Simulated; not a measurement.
CsCaH3 (Pm-3m) from a database of computed structures, relaxed with r2SCAN, was run under altered settings. All numbers are computed, without spin polarisation but where a row says otherwise.

```yaml
crystal:
  lattice:
    - [4.60425, 0.00000, 0.00000]
    - [0.00000, 4.60425, 0.00000]
    - [0.00000, 0.00000, 4.60425]
  atoms:
    - { symbol: Cs, position: [0.00000, 0.00000, 0.00000] }
    - { symbol: Ca, position: [0.50000, 0.50000, 0.50000] }
    - { symbol: H, position: [0.50000, 0.00000, 0.50000] }
    - { symbol: H, position: [0.00000, 0.50000, 0.50000] }
    - { symbol: H, position: [0.50000, 0.50000, 0.00000] }
```

The base run's other keys:
```yaml
kpoints:
  mp_grid: { grid: [4, 4, 4] }
hamiltonian:
  xc: hse06
scf:
  occupations: { method: fixed }
  n_extra_bands: 5
```

It takes 11 iterations with 1935 plane waves at 420 eV and 10 k points, and leaves a mean stress of +0.12 GPa. The gap over this mesh is 4.305 eV. It ran on 4 threads of Arm Neoverse N1, on a shared host.

Outcomes, with energy and stress as changes against the base:
```tsv
setting	outcome	ΔF (meV/atom)	Δ mean stress (GPa)	gap on the mesh (eV)	iterations	wall time
PBE hybrid, exx coeff 0.75, omega 0.3 1/Å	converged	–	-0.4	5.951	17	25 s
scf.occupations: cold 0.001	converged	0.0	0.0	4.305	11	20 s
```
A dash marks a value that wasn't obtained or can't be compared. Stress is positive in compression. The base took 20 s.

- PBE hybrid, exx coeff 0.75, omega 0.3 1/Å. That is 75 % exact exchange, screened with ω = 0.3 1/Å, against HSE06's 25 % screened at 0.208 1/Å. The mean stress moves by -0.4 GPa and the gap on the mesh by +1.645 eV (to 5.951). Totals of different functionals aren't comparable.

Within 1 meV an atom, 0.1 GPa and 0.005 eV of the base stay: scf.occupations: cold 0.001.

The runs are scalar-relativistic, without spin-orbit coupling.

The stress of a hybrid is loosely converged in these runs.

The meshes of the hybrids are coarse, so their gaps aren't converged to the digits shown.
